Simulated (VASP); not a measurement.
# LiTaO3 (R3c) in VASP: settings compared

One crystal, LiTaO3, is run at these levels: PBE, PBEsol; tasks: relaxation of cell and atoms.

Program: VASP 6.6.1. These are calculated values, not measurements. Logs are shortened: lines on timing, memory, paths and dates and some standing lists are left out, and cuts for length are marked.

### Step 1. Starting point

It takes space group R3c (No. 161, trigonal). Conventional cell: a = 5.154 Å, b = 5.154 Å, c = 13.783 Å, α = 90.00°, β = 90.00°, γ = 120.00°. Li (site symmetry 3) is surrounded by 6 O at 2.04 to 2.31 Å. Ta (site symmetry 3) has 6 O at 1.91 to 2.07 Å as nearest neighbours. O (site symmetry 1) is surrounded by 2 Ta at 1.91 to 2.07 Å and 1 Li at 2.04 Å.

### Step 2. Relaxation of cell and atoms, PBE

File INCAR:

```
PREC = Accurate ; ENCUT = 600
EDIFF = 1E-6 ; ISMEAR = 0
SIGMA = 0.03 ; LREAL = F
LASPH = T ; NELM = 80
ALGO = Normal ; ISIF = 3
LWAVE = F ; LCHARG = F
GGA = PE ; IBRION = 2
NSW = 90 ; EDIFFG = -0.01
KPAR = 4
```

File KPOINTS:

```
regular mesh
0
Gamma
  6 6 6
```

File POSCAR:

```
LiTaO3
1.0
    2.5770000000      1.4878316437      4.5943333333
   -2.5770000000      1.4878316437      4.5943333333
    0.0000000000     -2.9756632874      4.5943333333
Li Ta O
2 2 6
Direct
    0.2808000000      0.2808000000      0.2808000000
    0.7808000000      0.7808000000      0.7808000000
    0.0009000000      0.0009000000      0.0009000000
    0.5009000000      0.5009000000      0.5009000000
    0.1192700000      0.3637000000      0.7264300000
    0.7264300000      0.1192700000      0.3637000000
    0.3637000000      0.7264300000      0.1192700000
    0.2264300000      0.8637000000      0.6192700000
    0.8637000000      0.6192700000      0.2264300000
    0.6192700000      0.2264300000      0.8637000000
```

Potentials or basis: VASP PAW PBE potentials, release 64 (Li_sv, Ta_pv, O).

Run with:

```sh
cat potpaw_PBE.64/Li_sv/POTCAR potpaw_PBE.64/Ta_pv/POTCAR potpaw_PBE.64/O/POTCAR > POTCAR
mpirun -np 4 vasp_std > vasp.out
```

OUTCAR:

```text
PREC = Accurate
   ENCUT = 600
   EDIFF = 1E-6
   ISMEAR = 0
   LREAL = F
   LASPH = T
   NELM = 80
   ISIF = 3
   GGA = PE
   IBRION = 2
   NSW = 90
   EDIFFG = -0.01

 ion  position               nearest neighbor table
   1  0.281  0.281  0.281-   8 2.04  10 2.04   9 2.04   4 3.03   3 3.07   3 3.07   3 3.07
   2  0.781  0.781  0.781-   7 2.04   6 2.04   5 2.04   3 3.03   4 3.07   4 3.07   4 3.07
   3  0.001  0.001  0.001-   5 1.91   6 1.91   7 1.91   9 2.07   8 2.07  10 2.07   2 3.03   1 3.07
                             1 3.07   1 3.07
   4  0.501  0.501  0.501-   9 1.91  10 1.91   8 1.91   5 2.07   7 2.07   6 2.07   1 3.03   2 3.07
                             2 3.07   2 3.07
   5  0.119  0.364  0.726-   3 1.91   2 2.04   4 2.07
   6  0.726  0.119  0.364-   3 1.91   2 2.04   4 2.07
   7  0.364  0.726  0.119-   3 1.91   2 2.04   4 2.07
   8  0.226  0.864  0.619-   4 1.91   1 2.04   3 2.07
   9  0.864  0.619  0.226-   4 1.91   1 2.04   3 2.07
  10  0.619  0.226  0.864-   4 1.91   1 2.04   3 2.07

  LATTYP: Found a trigonal (rhomboedric) cell.
 ALAT       =     5.4737985693
 COS(alpha) =     0.5567168643

  Lattice vectors:

 A1 = (   2.5770000000,   1.4878316437,   4.5943333333)
 A2 = (  -2.5770000000,   1.4878316437,   4.5943333333)
 A3 = (   0.0000000000,  -2.9756632874,   4.5943333333)

Analysis of symmetry for initial positions (statically):
=====================================================================
 Subroutine PRICEL returns:
 Original cell was already a primitive cell.

 Routine SETGRP: Setting up the symmetry group for a
 trigonal (rhombohedral) supercell.

 Subroutine GETGRP returns: Found  6 space group operations
 (whereof  3 operations were pure point group operations)
 out of a pool of 12 trial point group operations.

The static configuration has the point symmetry C_3 .
 The point group associated with its full space group is C_3v.

Analysis of symmetry for dynamics (positions and initial velocities):
=====================================================================
 Subroutine PRICEL returns:
 Original cell was already a primitive cell.

 Routine SETGRP: Setting up the symmetry group for a
 trigonal (rhombohedral) supercell.

 Subroutine GETGRP returns: Found  6 space group operations
 (whereof  3 operations were pure point group operations)
 out of a pool of 12 trial point group operations.

The dynamic configuration has the point symmetry C_3 .
 The point group associated with its full space group is C_3v.

 Subroutine INISYM returns: Found  6 space group operations
 (whereof  3 operations are pure point group operations),
 and found     1 'primitive' translations

----------------------------------------------------------------------------------------

                                     Primitive cell

  volume of cell :     105.6920

  direct lattice vectors                    reciprocal lattice vectors
     2.577000000  1.487831644  4.594333333     0.194024059  0.112019843  0.072553145
    -2.577000000  1.487831644  4.594333333    -0.194024059  0.112019843  0.072553145
     0.000000000 -2.975663287  4.594333333     0.000000000 -0.224039685  0.072553145

  length of vectors
     5.473798569  5.473798569  5.473798569     0.235494670  0.235494670  0.235494670

  position of ions in fractional coordinates (direct lattice)
     0.280800000  0.280800000  0.280800000
     0.780800000  0.780800000  0.780800000
     0.000900000  0.000900000  0.000900000
     0.500900000  0.500900000  0.500900000
     0.119270000  0.363700000  0.726430000
     0.726430000  0.119270000  0.363700000
     0.363700000  0.726430000  0.119270000
     0.226430000  0.863700000  0.619270000
     0.863700000  0.619270000  0.226430000
     0.619270000  0.226430000  0.863700000

  ion indices of the primitive-cell ions
   primitive index   ion index
                 1           1
                 2           2
                 3           3
                 4           4
                 5           5
                 6           6
                 7           7
                 8           8
                 9           9
                10          10

----------------------------------------------------------------------------------------

 KPOINTS: regular mesh

Automatic generation of k-mesh.
 Grid dimensions read from file:
 generate k-points for:    6    6    6

 Generating k-lattice:

  Cartesian coordinates                     Fractional coordinates (reciprocal lattice)
     0.032337343  0.018669974  0.012092191     0.166666667  0.000000000 -0.000000000
    -0.032337343  0.018669974  0.012092191     0.000000000  0.166666667 -0.000000000
     0.000000000 -0.037339948  0.012092191    -0.000000000 -0.000000000  0.166666667

  Length of vectors
     0.039249112  0.039249112  0.039249112

  Shift w.r.t. Gamma in fractional coordinates (k-lattice)
     0.000000000  0.000000000  0.000000000

 Subroutine IBZKPT returns following result:
 ===========================================

 Found     32 irreducible k-points:

 Following reciprocal coordinates:
            Coordinates               Weight
  0.000000  0.000000  0.000000      1.000000
  0.166667  0.000000 -0.000000      6.000000
  0.333333  0.000000 -0.000000      6.000000
  0.500000  0.000000  0.000000      3.000000
  0.166667  0.166667 -0.000000      6.000000
  0.333333  0.166667  0.000000     12.000000
[... 16 lines left out ...]
  0.500000  0.500000  0.166667      6.000000
 -0.333333  0.500000  0.166667     12.000000
 [... further k-points ...]
   k-points           NKPTS =     32   k-points in BZ     NKDIM =     32   number of bands    NBANDS=     38
   number of dos      NEDOS =    301   number of ions     NIONS =     10
   total plane-waves  NPLWV = 110592
   dimension x,y,z NGX =    48 NGY =   48 NGZ =   48
   dimension x,y,z NGXF=    96 NGYF=   96 NGZF=   96
   ions per type =               2   2   6
   NGX,Y,Z   is equivalent  to a cutoff of  14.58, 14.58, 14.58 a.u.
   NGXF,Y,Z  is equivalent  to a cutoff of  29.16, 29.16, 29.16 a.u.
 SYSTEM =  unknown system
   PREC   = accura    normal or accurate (medium, high low for compatibility)
   ISTART =      0    job   : 0-new  1-cont  2-samecut
   ICHARG =      2    charge: 1-file 2-atom 10-const
   ISPIN  =      1    spin polarized calculation?
   LNONCOLLINEAR =      F non collinear calculations
   LSORBIT =      F    spin-orbit coupling
   LASPH  =      T    aspherical Exc in radial PAW
   ENCUT  =  600.0 eV  44.10 Ry    6.64 a.u.  10.93 10.93 10.93*2*pi/ulx,y,z
   NELM   =     80;   NELMIN=  2; NELMDL= -5     # of ELM steps
   EDIFF  = 0.1E-05   stopping-criterion for ELM
   LREAL  =      F    real-space projection
   EDIFFG = -.1E-01   stopping-criterion for IOM
   NSW    =     90    number of steps for IOM
   IBRION =      2    ionic relax: 0-MD 1-quasi-New 2-CG
   NFREE  =      1    steps in history (QN), initial steepest desc. (CG)
   ISIF   =      3    stress and relaxation
   ISYM   =      2    0-nonsym 1-usesym 2-fastsym
   POTIM  = 0.5000    time-step for ionic-motion
   TEBEG  =    0.0;   TEEND  =   0.0 temperature during run
   PSTRESS=    0.0 pullay stress
   NELECT =      64.0000    total number of electrons
   NUPDOWN=      -1.0000    fix difference up-down
   EMIN   =  10.00;   EMAX   =-10.00  energy-range for DOS
   EFERMI =   0.00;   METHOD = LEGACY
   ISMEAR =     0;   SIGMA  =   0.03  broadening in eV -4-tet -1-fermi 0-gaus
   EFERMI_NEDOS =   21; number of points for ismear=-14 and -15
   IALGO  =     38    algorithm
   IMIX   =      4    mixing-type and parameters
     AMIX     =   0.40;   BMIX     =  1.00
     AMIX_MAG =   1.60;   BMIX_MAG =  1.00
  volume/ion in A,a.u.               =      10.57        71.32
  Fermi-wavevector in a.u.,A,eV,Ry     =   1.385014  2.617297 26.099564  1.918264
  Thomas-Fermi vector in A             =   2.509464
   LORBIT       =      0    0 simple, 1 ext, 2 COOP (PROOUT), +10 PAW based schemes
   GGA     = PE    functional components
   LHFCALC =     F    Hartree Fock is set to
   AEXX    =    0.0000 exact exchange contribution
   IVDW    =     0    specifies the selected vdW correction
   LEPSILON=     F    determine dielectric tensor
   LRPA    =     F    only Hartree local field effects (RPA)
 conjugate gradient relaxation of ions
 non-spin polarized calculation
 Gauss-broadening in eV      SIGMA  =   0.03
  energy-cutoff  :      600.00
  volume of cell :      105.69
 maximum number of plane-waves:      3549
 NGX is ok and might be reduce to    48
   NGX = 21   NGY = 21   NGZ = 21

--------------------------------------- Ionic step        1  -------------------------------------------

 number of electron      64.0000002 magnetization

 Free energy of the ion-electron system (eV)
  ---------------------------------------------------
  ext. energy  EPLUGINS =         0.00000000
  ---------------------------------------------------
  free energy    TOTEN  =       -84.34505276 eV

  energy without entropy =      -84.34505276  energy(sigma->0) =      -84.34505276

------------------------ aborting loop because EDIFF is reached ----------------------------------------

  FORCE on cell =-STRESS in cart. coord.  units (eV):
  Direction    XX          YY          ZZ          XY          YZ          ZX
  --------------------------------------------------------------------------------------
  -------------------------------------------------------------------------------------
  Total        3.7781815      3.7781815      3.6823271      0.0000000      0.0000000      0.0000000
  in kB       57.2731985     57.2731985     55.8201487      0.0000000      0.0000000      0.0000000
  external PRESSURE =      56.7888486 kB  Pullay stress =       0.0000000 kB
[... 113 lines left out ...]
  FREE ENERGIE OF THE ION-ELECTRON SYSTEM (eV)
  ---------------------------------------------------
  free  energy   TOTEN  =       -84.3906464482 eV

  energy  without entropy=      -84.3906464482  energy(sigma->0) =      -84.39064645

[... ionic steps 4 to 10 ...]

--------------------------------------- Ionic step       11  -------------------------------------------

 number of electron      63.9999998 magnetization

------------------------ aborting loop because EDIFF is reached ----------------------------------------
[... 83 lines left out ...]
--------------------------------------- Ionic step       13  -------------------------------------------

 number of electron      63.9999998 magnetization

 Free energy of the ion-electron system (eV)
  ---------------------------------------------------
  ext. energy  EPLUGINS =         0.00000000
  ---------------------------------------------------
  free energy    TOTEN  =       -84.39363907 eV

  energy without entropy =      -84.39363907  energy(sigma->0) =      -84.39363907

 E-fermi :   1.7601     XC(G=0): -10.7412

 val. band max:        1.5964731082   @ k =   0.1667   0.1667   0.1667
 cond. band min:       5.3059063187   @ k =   0.0000   0.0000   0.0000
 fundamental gap:      3.7094332105
 Fermi energy:         1.7601400599

 k-point     1 :       0.0000    0.0000    0.0000
  band No.  band energies     occupation
      1     -41.1390      2.00000
      2     -41.1365      2.00000
      3     -32.1717      2.00000
      4     -32.1717      2.00000
      5     -32.1437      2.00000
      6     -32.0700      2.00000
[... 973 lines left out ...]
     37       7.3429      0.00000
     38       7.5898      0.00000

 [... further k-points ...]
[... 5 lines left out ...]
  --------------------------------------------------------------------------------------
  -------------------------------------------------------------------------------------
  Total       -0.0350934     -0.0350934      0.0055588     -0.0000000      0.0000000      0.0000000
  in kB       -0.5193101     -0.5193101      0.0822590     -0.0000000      0.0000000      0.0000000
  external PRESSURE =      -0.3187871 kB  Pullay stress =       0.0000000 kB
[... 25 lines left out ...]
  FREE ENERGIE OF THE ION-ELECTRON SYSTEM (eV)
  ---------------------------------------------------
  free  energy   TOTEN  =       -84.3936390744 eV

  energy  without entropy=      -84.3936390744  energy(sigma->0) =      -84.39363907

 reached required accuracy - stopping structural energy minimisation
```

It took 5.7 min on 4 MPI ranks of Intel Xeon Platinum 8375C at 2.90GHz (Ice Lake), shared host; peak memory 0.42 GiB.

Results:

* Free energy: -84.3936 eV
* Relaxed volume: 10.83 Å³/atom
* Relaxed cell: a = 5.523 Å, b = 5.523 Å, c = 5.523 Å, α = 56.07°, β = 56.07°, γ = 56.07°
* Space group after relaxing (to 0.05 Å): R3c (No. 161)
* Energy gained by relaxing: 4.9 meV/atom
* Ionic steps: 13
* Pressure after relaxing: 0.0 GPa
* Largest force after relaxing: 0.005 eV/Å
* Band gap on the k mesh: 3.71 eV, indirect (least direct gap 3.73 eV)

Forces in eV/Å, atoms in the order of the input:
```
Li   0.000  0.000  0.005
Li   0.000  0.000  0.005
Ta   0.000  0.000  0.005
Ta   0.000  0.000  0.005
O    0.000  0.001 -0.003
O   -0.001 -0.001 -0.003
O    0.001  0.000 -0.003
O   -0.001  0.000 -0.003
O    0.000  0.001 -0.003
O    0.001 -0.001 -0.003
```

Step by step:
```
step  energy change (eV)  largest force (eV/Å)  pressure (GPa)  volume (Å³)
   1              0.0000                0.2869            5.68       105.69
   2              0.0531                0.5177           -7.31       111.53
   3             -0.0456                0.0909            0.06       107.99
   4             -0.0456                0.0856            0.17       107.94
   5             -0.0474                0.0400            0.07       108.11
   6             -0.0479                0.0490           -0.01       108.24
   7             -0.0482                0.0226           -0.07       108.26
   8             -0.0483                0.0183           -0.13       108.28
   9             -0.0483                0.0147            0.23       108.13
  10             -0.0484                0.0157            0.06       108.20
  11             -0.0484                0.0122            0.04       108.21
  12             -0.0485                0.0104            0.01       108.24
  13             -0.0486                0.0051           -0.03       108.27
```

Final structure:
```xyz
10
Lattice="2.5957 1.4986 4.6389 -2.5957 1.4986 4.6389 0.0000 -2.9972 4.6389" Properties=species:S:1:pos:R:3 pbc="T T T"
Li    0.0000    0.0000    3.9238
Li    0.0000    0.0000   10.8822
Ta    0.0000    0.0000   13.9158
Ta    0.0000    0.0000    6.9574
O    -0.6363   -1.4566    5.6095
O     1.5796    0.1772    5.6095
O    -0.9433    1.2794    5.6095
O    -1.6524   -0.2192    7.9290
O     0.6363    1.5406    7.9290
O     1.0160   -1.3214    7.9290
```

Caveat: the cutoff is under 1.25 times the usual one of these potentials, so pressure, stress and relaxed cells hold a basis-set (Pulay) error; spin-orbit coupling is left out, which moves the levels of the heavy elements. PBE usually gives volumes a little too large and moduli too small.

### Step 3. Relaxation of cell and atoms, PBE

This run uses another cell than the first one, of 10.83 Å³/atom, 1.024 times its volume.

File INCAR:

```
PREC = Accurate ; ENCUT = 600
EDIFF = 1E-7 ; ISMEAR = 0
SIGMA = 0.03 ; LREAL = F
LASPH = T ; NELM = 80
ALGO = Normal ; ISIF = 3
LWAVE = F ; LCHARG = F
GGA = PE ; IBRION = 2
NSW = 90 ; EDIFFG = -0.005
KPAR = 4
```

KPOINTS is that of step 2.

File POSCAR:

```
LiTaO3                                  
1.0
    2.5956727668      1.4986123706      4.6389452892
   -2.5956727668      1.4986123706      4.6389452892
    0.0000000000     -2.9972247413      4.6389452892
  Li              Ta              O             
     2     2     6
Direct
     0.2819429241641233    0.2819429241641233    0.2819429241641233
     0.7819429241641234    0.7819429241641234    0.7819429241641234
     0.9999276969268358    0.9999276969268358    0.9999276969268358
     0.4999276969268359    0.4999276969268359    0.4999276969268359
     0.1185033930221581    0.3636586152857278    0.7270673706011579
     0.7270673706011579    0.1185033930221582    0.3636586152857278
     0.3636586152857278    0.7270673706011579    0.1185033930221582
     0.2270673706011579    0.8636586152857276    0.6185033930221582
     0.8636586152857276    0.6185033930221582    0.2270673706011579
     0.6185033930221582    0.2270673706011579    0.8636586152857275
```

Potentials or basis: VASP PAW PBE potentials, release 64 (Li_sv, Ta_pv, O).

Run with:

```sh
cat potpaw_PBE.64/Li_sv/POTCAR potpaw_PBE.64/Ta_pv/POTCAR potpaw_PBE.64/O/POTCAR > POTCAR
mpirun -np 4 vasp_std > vasp.out
```

Run time: 2.2 min. Hardware: 4 MPI ranks of Intel Xeon Platinum 8375C at 2.90GHz (Ice Lake), shared host; peak memory 0.43 GiB.

The run converged. Its results:

| Quantity | Value |
| --- | --- |
| Free energy | -84.4008 eV |
| Relaxed volume | 10.82 Å³/atom |
| Relaxed cell | a = 5.523 Å, b = 5.523 Å, c = 5.523 Å, α = 56.05°, β = 56.05°, γ = 56.05° |
| Space group after relaxing (to 0.05 Å) | R3c (No. 161) |
| Energy gained by relaxing | 0.0 meV/atom |
| Ionic steps | 4 |
| Pressure after relaxing | 0.0 GPa |
| Largest force after relaxing | 0.005 eV/Å |
| Band gap on the k mesh | 3.71 eV, indirect (least direct gap 3.73 eV) |

Forces on the atoms (eV/Å):
```
Li   0.000  0.000  0.005
Li   0.000  0.000  0.005
Ta   0.000  0.000  0.001
Ta   0.000  0.000  0.001
O   -0.003  0.002 -0.002
O    0.000 -0.003 -0.002
O    0.003  0.002 -0.002
O   -0.003  0.002 -0.002
O    0.003  0.002 -0.002
O    0.000 -0.003 -0.002
```

Final structure:
```xyz
10
Lattice="2.5951 1.4983 4.6392 -2.5951 1.4983 4.6392 0.0000 -2.9965 4.6392" Properties=species:S:1:pos:R:3 pbc="T T T"
Li    0.0000    0.0000    3.9244
Li    0.0000    0.0000   10.8831
Ta    0.0000    0.0000   13.9168
Ta    0.0000    0.0000    6.9581
O    -0.6364   -1.4561    5.6095
O     1.5792    0.1769    5.6095
O    -0.9428    1.2791    5.6095
O    -1.6523   -0.2191    7.9291
O     0.6364    1.5405    7.9291
O     1.0159   -1.3213    7.9291
```

Levels at points of the mesh, in eV from the valence-band top:
```csv
k point,band 29,band 30,band 31,band 32,band 33,band 34,band 35,band 36
"(0.00, 0.00, 0.00)",-0.46,-0.35,-0.02,-0.02,3.71,3.71,4.04,5.70
"(0.50, 0.00, 0.00)",-0.34,-0.34,-0.24,-0.24,4.53,4.53,5.16,5.16
"(0.50, 0.50, 0.00)",-0.93,-0.55,-0.43,-0.25,3.76,4.42,4.98,5.09
"(0.50, 0.50, 0.50)",-0.29,-0.29,-0.29,-0.29,5.08,5.08,5.34,5.34
```

Caveat: the cutoff is under 1.25 times the usual one of these potentials, so pressure, stress and relaxed cells hold a basis-set (Pulay) error; spin-orbit coupling is left out, which moves the levels of the heavy elements.

[end of part 1 of 2]
